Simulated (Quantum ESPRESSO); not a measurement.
# CdTe (P6_3mc) in Quantum ESPRESSO: reference runs

Aim: a first look at CdTe with PBE, on the cell as given and on a disturbed one.

All numbers are computed with Quantum ESPRESSO 7.5; they aren't measurements. Logs are shortened: lines on timing, memory, paths and dates and some standing lists are left out, and cuts for length are marked.

## Step 1: The structure

Symmetry: P6_3mc, No. 186, hexagonal system. The conventional cell has a = 4.633 Å, b = 4.633 Å, c = 7.602 Å, α = 90.00°, β = 90.00°, γ = 120.00°. Te (site symmetry 3m) is surrounded by 4 Cd at 2.84 to 2.85 Å. Cd (site symmetry 3m) has 4 Te at 2.84 to 2.85 Å as nearest neighbours.

Measurements of this composition are mostly on another form, of space group No. 216.

## Step 2: Single point, PBE

pw.in

```
&CONTROL
  calculation = 'scf'
  prefix = 'pwscf'
  outdir = './tmp'
  pseudo_dir = './pseudo'
  tprnfor = .true.
  tstress = .true.
  disk_io = 'low'
/
&SYSTEM
  ibrav = 0
  nat = 4
  ntyp = 2
  ecutwfc = 60
  ecutrho = 480
  nbnd = 26
  occupations = 'smearing'
  smearing = 'fd'
  degauss = 0.00367493
/
&ELECTRONS
  conv_thr = 8d-10
  electron_maxstep = 120
  mixing_beta = 0.5
/
ATOMIC_SPECIES
Te   127.6000 Te_pbe_v1.uspp.F.UPF
Cd   112.4140 Cd.pbe-dn-rrkjus_psl.0.3.1.UPF
CELL_PARAMETERS angstrom
   4.6332671542    0.0000000000    0.0000000000
  -2.3166335771    4.0125270580    0.0000000000
   0.0000000000    0.0000000000    7.6024321800
ATOMIC_POSITIONS crystal
Te     0.6666666667    0.3333333333    0.8746354400
Te     0.3333333333    0.6666666667    0.3746354400
Cd     0.6666666667    0.3333333333    0.5003645600
Cd     0.3333333333    0.6666666667    0.0003645600
K_POINTS automatic
7 7 4 0 0 0
```

pp_density.in

```
&INPUTPP
  prefix = 'pwscf'
  outdir = './tmp'
  filplot = 'density.dat'
  plot_num = 0
/
&PLOT
  nfile = 1
  filepp(1) = 'density.dat'
  iflag = 3
  output_format = 6
  fileout = 'density.cube'
/
```

pp_potential.in

```
&INPUTPP
  prefix = 'pwscf'
  outdir = './tmp'
  filplot = 'potential.dat'
  plot_num = 11
/
&PLOT
  nfile = 1
  filepp(1) = 'potential.dat'
  iflag = 3
  output_format = 6
  fileout = 'potential.cube'
/
```

Potentials or basis: SSSP 1.3 efficiency PBE.

Started as:

```bash
$ OMP_NUM_THREADS=1 pw.x -in pw.in > pw.out
$ OMP_NUM_THREADS=1 pp.x -in pp_density.in > pp_density.out
$ OMP_NUM_THREADS=1 pp.x -in pp_potential.in > pp_potential.out
```

pw.out:

```text
This program is part of the open-source Quantum ESPRESSO suite
     for quantum simulation of materials; please cite
         "P. Giannozzi et al., J. Phys.:Condens. Matter 21 395502 (2009);
         "P. Giannozzi et al., J. Phys.:Condens. Matter 29 465901 (2017);
         "P. Giannozzi et al., J. Chem. Phys. 152 154105 (2020);
     in publications or presentations arising from this work. More details at

     file Cd.pbe-dn-rrkjus_psl.0.3.1.UPF: wavefunction(s)  4D renormalized
     Message from routine setup:
     using ibrav=0 with symmetry is DISCOURAGED, use correct ibrav instead

     G-vector sticks info
     --------------------
     sticks:   dense  smooth     PW     G-vecs:    dense   smooth      PW
     Sum        2527    1273    361               169259    59951    8989

     Using Slab Decomposition

     bravais-lattice index     =            0
     lattice parameter (alat)  =       8.7556  a.u.
     unit-cell volume          =     953.7937 (a.u.)^3
     number of atoms/cell      =            4
     number of atomic types    =            2
     number of electrons       =        36.00
     number of Kohn-Sham states=           26
     kinetic-energy cutoff     =      60.0000  Ry
     charge density cutoff     =     480.0000  Ry
     scf convergence threshold =      8.0E-10
     mixing beta               =       0.5000
     number of iterations used =            8  plain     mixing
     Exchange-correlation= PBE
                           (   1   4   3   4   0   0   0)

     celldm(1)=   8.755606  celldm(2)=   0.000000  celldm(3)=   0.000000
     celldm(4)=   0.000000  celldm(5)=   0.000000  celldm(6)=   0.000000

     crystal axes: (cart. coord. in units of alat)
               a(1) = (   1.000000   0.000000   0.000000 )
               a(2) = (  -0.500000   0.866025   0.000000 )
               a(3) = (   0.000000   0.000000   1.640836 )

     reciprocal axes: (cart. coord. in units 2 pi/alat)
               b(1) = (  1.000000  0.577350 -0.000000 )
               b(2) = (  0.000000  1.154701  0.000000 )
               b(3) = (  0.000000 -0.000000  0.609445 )

     PseudoPot. # 1 for Te read from file:
     Te_pbe_v1.uspp.F.UPF
     Pseudo is Ultrasoft + core correction, Zval =  6.0
     Generated by new atomic code, or converted to UPF format
     Using radial grid of  891 points,  5 beta functions with:
                l(1) =   0
                l(2) =   0
                l(3) =   1
                l(4) =   1
                l(5) =   2
     Q(r) pseudized with  6 coefficients,  rinner =    1.800   1.800   1.800
                                                       1.800   1.800

     PseudoPot. # 2 for Cd read from file:
     Cd.pbe-dn-rrkjus_psl.0.3.1.UPF
     Pseudo is Ultrasoft + core correction, Zval = 12.0
     Generated using "atomic" code by A. Dal Corso  v.5.0.99 svn rev. 10869
     Using radial grid of 1239 points,  6 beta functions with:
                l(1) =   0
                l(2) =   0
                l(3) =   1
                l(4) =   1
                l(5) =   2
                l(6) =   2
     Q(r) pseudized with 0 coefficients

     atomic species   valence    mass     pseudopotential
     Te                6.00   127.60000     Te( 1.00)
     Cd               12.00   112.41400     Cd( 1.00)

     12 Sym. Ops. (no inversion) found ( 6 have fractional translation)

   Cartesian axes

     site n.     atom                  positions (alat units)
         1        Te     tau(   1) = (   0.5000000   0.2886751   1.4351334  )
         2        Te     tau(   2) = (  -0.0000000   0.5773503   0.6147154  )
         3        Cd     tau(   3) = (   0.5000000   0.2886751   0.8210163  )
         4        Cd     tau(   4) = (  -0.0000000   0.5773503   0.0005982  )

     number of k points=    24  Fermi-Dirac smearing, width (Ry)=  0.0037
                       cart. coord. in units 2pi/alat
        k(    1) = (   0.0000000   0.0000000   0.0000000), wk =   0.0102041
        k(    2) = (   0.0000000   0.0000000   0.1523613), wk =   0.0204082
        k(    3) = (   0.0000000   0.0000000  -0.3047227), wk =   0.0102041
        k(    4) = (   0.0000000   0.1649572   0.0000000), wk =   0.0612245
        k(    5) = (   0.0000000   0.1649572   0.1523613), wk =   0.1224490
        k(    6) = (   0.0000000   0.1649572  -0.3047227), wk =   0.0612245
[... 16 lines left out ...]
        k(   23) = (   0.2857143   0.4948717   0.1523613), wk =   0.1224490
        k(   24) = (   0.2857143   0.4948717  -0.3047227), wk =   0.0612245

     Dense  grid:   169259 G-vectors     FFT dimensions: (  64,  64, 108)

     Smooth grid:    59951 G-vectors     FFT dimensions: (  45,  45,  72)

     Initial potential from superposition of free atoms

     starting charge      35.9898, renormalised to      36.0000
     Starting wfcs are   26 randomized atomic wfcs

     Self-consistent Calculation

     iteration #  1     ecut=    60.00 Ry     beta= 0.50
     Davidson diagonalization with overlap
     ethr =  1.00E-02,  avg # of iterations =  4.6

     Threshold (ethr) on eigenvalues was too large:
     Diagonalizing with lowered threshold

     Davidson diagonalization with overlap
     ethr =  2.65E-04,  avg # of iterations =  3.5

     total energy              =    -297.59991672 Ry
     estimated scf accuracy    <       0.09714288 Ry

     iteration #  2     ecut=    60.00 Ry     beta= 0.50
     Davidson diagonalization with overlap
     ethr =  2.70E-04,  avg # of iterations =  2.0

     total energy              =    -297.62295012 Ry
     estimated scf accuracy    <       0.01116197 Ry

     iteration #  3     ecut=    60.00 Ry     beta= 0.50
     Davidson diagonalization with overlap
     ethr =  3.10E-05,  avg # of iterations =  5.9

     total energy              =    -297.62473277 Ry
     estimated scf accuracy    <       0.00131690 Ry

     iteration #  4     ecut=    60.00 Ry     beta= 0.50
     Davidson diagonalization with overlap
     ethr =  3.66E-06,  avg # of iterations =  4.2

     total energy              =    -297.62498460 Ry
     estimated scf accuracy    <       0.00019877 Ry

     iteration #  5     ecut=    60.00 Ry     beta= 0.50
     Davidson diagonalization with overlap
     ethr =  5.52E-07,  avg # of iterations =  2.1

     total energy              =    -297.62503871 Ry
     estimated scf accuracy    <       0.00001155 Ry

     iteration #  6     ecut=    60.00 Ry     beta= 0.50
     Davidson diagonalization with overlap
     ethr =  3.21E-08,  avg # of iterations =  3.9

     total energy              =    -297.62504499 Ry
     estimated scf accuracy    <       0.00000257 Ry

     iteration #  7     ecut=    60.00 Ry     beta= 0.50
     Davidson diagonalization with overlap
     ethr =  7.14E-09,  avg # of iterations =  2.1

     total energy              =    -297.62504598 Ry
     estimated scf accuracy    <       0.00000003 Ry

     iteration #  8     ecut=    60.00 Ry     beta= 0.50
     Davidson diagonalization with overlap
     ethr =  7.64E-11,  avg # of iterations =  5.8

     total energy              =    -297.62504614 Ry
     estimated scf accuracy    <       0.00000002 Ry

     iteration #  9     ecut=    60.00 Ry     beta= 0.50
     Davidson diagonalization with overlap
     ethr =  4.88E-11,  avg # of iterations =  3.0

     total energy              =    -297.62504617 Ry
     estimated scf accuracy    <       0.00000001 Ry

     iteration # 10     ecut=    60.00 Ry     beta= 0.50
     Davidson diagonalization with overlap
     ethr =  3.17E-11,  avg # of iterations =  2.0

     End of self-consistent calculation

          k = 0.0000 0.0000 0.0000 (  7487 PWs)   bands (ev):

    -6.4054  -6.0326  -3.4872  -3.4809  -3.4809  -3.4388  -3.4388  -3.2668
    -3.2668  -3.2335  -3.2335  -2.9330   0.3441   3.8488   3.8488   4.5267
     4.5971   4.5971   5.2840   6.1967   9.1172   9.1172   9.3175  10.2681
    10.2681  12.1114

          k = 0.0000 0.0000 0.1524 (  7475 PWs)   bands (ev):

    -6.3497  -6.0851  -3.4758  -3.4758  -3.4476  -3.4461  -3.4461  -3.2610
    -3.2610  -3.2374  -3.2374  -3.0786   0.8083   3.3403   3.9465   3.9465
     4.4733   4.4733   6.2460   6.3160   9.1191   9.2277   9.2277  10.0112
    10.0112  11.2344

          k = 0.0000 0.0000-0.3047 (  7452 PWs)   bands (ev):

    -6.2159  -6.2159  -3.4620  -3.4620  -3.4620  -3.4620  -3.3104  -3.3104
    -3.2483  -3.2483  -3.2483  -3.2483   1.9295   1.9295   4.1971   4.1971
     4.1971   4.1971   6.5593   6.5593   9.5558   9.5558   9.5558   9.5558
     9.7858   9.7858

          k = 0.0000 0.1650 0.0000 (  7475 PWs)   bands (ev):

    -6.3426  -6.0048  -3.4747  -3.4680  -3.4372  -3.4213  -3.4196  -3.2729
    -3.2664  -3.2426  -3.2306  -2.8955   0.4341   3.0138   3.4103   3.6123
     4.3743   4.4498   6.2925   6.9559   8.7947   9.3877   9.5308  10.1600
    10.7733  11.2719

          k = 0.0000 0.1650 0.1524 (  7489 PWs)   bands (ev):

    -6.2914  -6.0515  -3.4631  -3.4619  -3.4297  -3.4289  -3.4035  -3.2647
    -3.2606  -3.2499  -3.2353  -3.0301   0.8481   2.8424   3.1842   3.7189
     4.1069   4.3070   6.7846   7.0612   8.7495   9.3700   9.5500   9.7836
    10.4923  11.1881

          k = 0.0000 0.1650-0.3047 (  7474 PWs)   bands (ev):

    -6.1693  -6.1693  -3.4462  -3.4462  -3.4452  -3.4452  -3.3004  -3.3004
    -3.2474  -3.2474  -3.2194  -3.2194   1.8077   1.8077   3.5828   3.5828
     3.9955   3.9955   7.2160   7.2160   8.9237   8.9237   9.9711   9.9711
    10.1123  10.1123

          k = 0.0000 0.3299 0.0000 (  7485 PWs)   bands (ev):

    -6.1936  -5.9493  -3.4492  -3.4430  -3.3828  -3.3820  -3.3087  -3.2808
    -3.2586  -3.2364  -3.2237  -2.8049   0.5580   1.9288   2.1888   3.1762
     3.9152   4.1286   6.9754   7.2565   9.0017   9.4349   9.7335  10.9437
    11.2868  11.4182
[... 87 lines left out ...]
    -5.9963  -5.9307  -3.4200  -3.4132  -3.3681  -3.3584  -3.2922  -3.2717
    -3.2465  -3.2299  -2.9014  -2.7975   0.4038   0.7290   2.3220   2.8152
     3.1985   3.4532   7.2229   7.7172   8.9614   9.0777   9.6135  11.3753
    11.8347  12.3618

          k = 0.1429 0.5774-0.3047 (  7512 PWs)   bands (ev):

    -5.9596  -5.9596  -3.4003  -3.4003  -3.3869  -3.3869  -3.2789  -3.2789
    -3.2399  -3.2399  -2.8530  -2.8530   0.4518   0.4518   2.7679   2.7679
     3.4167   3.4167   7.1814   7.1814   8.8125   8.8125  10.4295  10.4295
    12.0284  12.0284

          k = 0.2857 0.4949 0.0000 (  7501 PWs)   bands (ev):

    -5.9902  -5.9262  -3.4391  -3.3921  -3.3615  -3.3478  -3.2759  -3.2731
    -3.2582  -3.2351  -2.8961  -2.7481   0.6093   0.9352   1.8822   2.4542
     3.0482   3.0692   8.0966   8.3169   8.6272  10.2287  10.5694  10.8744
    11.2191  11.9005

          k = 0.2857 0.4949 0.1524 (  7487 PWs)   bands (ev):

    -5.9769  -5.9315  -3.4237  -3.3960  -3.3739  -3.3576  -3.2743  -3.2729
    -3.2547  -3.2434  -2.8757  -2.7709   0.5162   0.7452   2.0175   2.8077
     2.8783   3.3612   7.7441   8.1536   8.6248   9.9115  10.0015  10.8064
    11.5491  11.7466

          k = 0.2857 0.4949-0.3047 (  7484 PWs)   bands (ev):

    -5.9502  -5.9502  -3.3945  -3.3945  -3.3862  -3.3862  -3.2731  -3.2731
    -3.2514  -3.2514  -2.8246  -2.8246   0.5149   0.5149   2.3852   2.3852
     3.4619   3.4619   7.4428   7.4428   9.5608   9.5608  10.0728  10.0728
    11.3291  11.3291

     the Fermi energy is     4.9681 ev

!    total energy              =    -297.62504618 Ry
     estimated scf accuracy    <          6.8E-11 Ry
     smearing contrib. (-TS)   =      -0.00000112 Ry
     internal energy E=F+TS    =    -297.62504506 Ry

     The total energy is F=E-TS. E is the sum of the following terms:
     one-electron contribution =    -115.79672982 Ry
     hartree contribution      =      84.37611824 Ry
     xc contribution           =    -114.67223558 Ry
     ewald contribution        =    -151.53219789 Ry

     convergence has been achieved in  10 iterations

     Forces acting on atoms (cartesian axes, Ry/au):

     atom    1 type  1   force =     0.00000000   -0.00000000   -0.00003480
     atom    2 type  1   force =     0.00000000    0.00000000   -0.00003480
     atom    3 type  2   force =     0.00000000    0.00000000    0.00003480
     atom    4 type  2   force =    -0.00000000   -0.00000000    0.00003480

     Total force =     0.000070     Total SCF correction =     0.000001

     Computing stress (Cartesian axis) and pressure

          total   stress  (Ry/bohr**3)                   (kbar)     P=       10.40
   0.00007071  -0.00000000   0.00000000           10.40       -0.00        0.00
   0.00000000   0.00007071   0.00000000            0.00       10.40        0.00
   0.00000000   0.00000000   0.00007068            0.00        0.00       10.40

=------------------------------------------------------------------------------=
   JOB DONE.
=------------------------------------------------------------------------------=
```

Run time: 2.3 min. Hardware: 1 thread of Arm Neoverse V1, shared host; peak memory 0.67 GiB.

Results:

| Quantity | Value |
| --- | --- |
| Free energy | -4049.3950 eV |
| Pressure | 1.0 GPa |
| Band gap on the k mesh | 0.69 eV, direct |

Caveat: spin-orbit coupling is left out, which moves the levels of the heavy elements. As with any semilocal functional, this PBE gap is likely too small.

## Step 3: Single point, PBE (atoms moved at random, drawn with an rms of 0.05 Å)

pw.in, as its differences from that of step 2:

```diff
@@ -7,3 +7,3 @@
   tstress = .true.
-  disk_io = 'low'
+  disk_io = 'nowf'
 /
@@ -33,6 +33,6 @@
 ATOMIC_POSITIONS crystal
-Te     0.6666666667    0.3333333333    0.8746354400
-Te     0.3333333333    0.6666666667    0.3746354400
-Cd     0.6666666667    0.3333333333    0.5003645600
-Cd     0.3333333333    0.6666666667    0.0003645600
+Te     0.6606240000    0.3336210000    0.8712830000
+Te     0.3331710000    0.6655940000    0.3752490000
+Cd     0.6724650000    0.3236870000    0.5030890000
+Cd     0.3334420000    0.6746560000   -0.0011610000
 K_POINTS automatic
```

Potentials or basis: SSSP 1.3 efficiency PBE.

Started as:

```bash
$ OMP_NUM_THREADS=1 pw.x -in pw.in > pw.out
```

Wall time 8.2 min (1 thread of Arm Neoverse V1, shared host); peak memory 0.88 GiB.

It converged, with:

| Property | Result |
| --- | --- |
| Free energy | -4049.3811 eV |
| Pressure | 1.1 GPa |
| Largest force | 0.283 eV/Å |
| Band gap on the k mesh | 0.65 eV, direct |

Forces in eV/Å, atoms in the order of the input:
```
Te   0.054  0.129  0.220
Te   0.167 -0.131 -0.098
Cd  -0.169  0.125 -0.189
Cd  -0.052 -0.123  0.068
```

Stress tensor (GPa, compression positive):
```
 0.65  0.13 -0.22
 0.13  1.29  0.01
-0.22  0.01  1.30
```

Levels at points of the mesh, in eV from the valence-band top:
```csv
k point,band 15,band 16,band 17,band 18,band 19,band 20,band 21,band 22
"(0.00, 0.00, 0.00)",-0.74,-0.12,-0.05,0.00,0.65,1.59,4.43,4.54
"(0.00, 0.00, -0.50)",-0.51,-0.47,-0.42,-0.35,1.92,1.97,4.83,4.87
```

Caveat: spin-orbit coupling is left out, which moves the levels of the heavy elements.
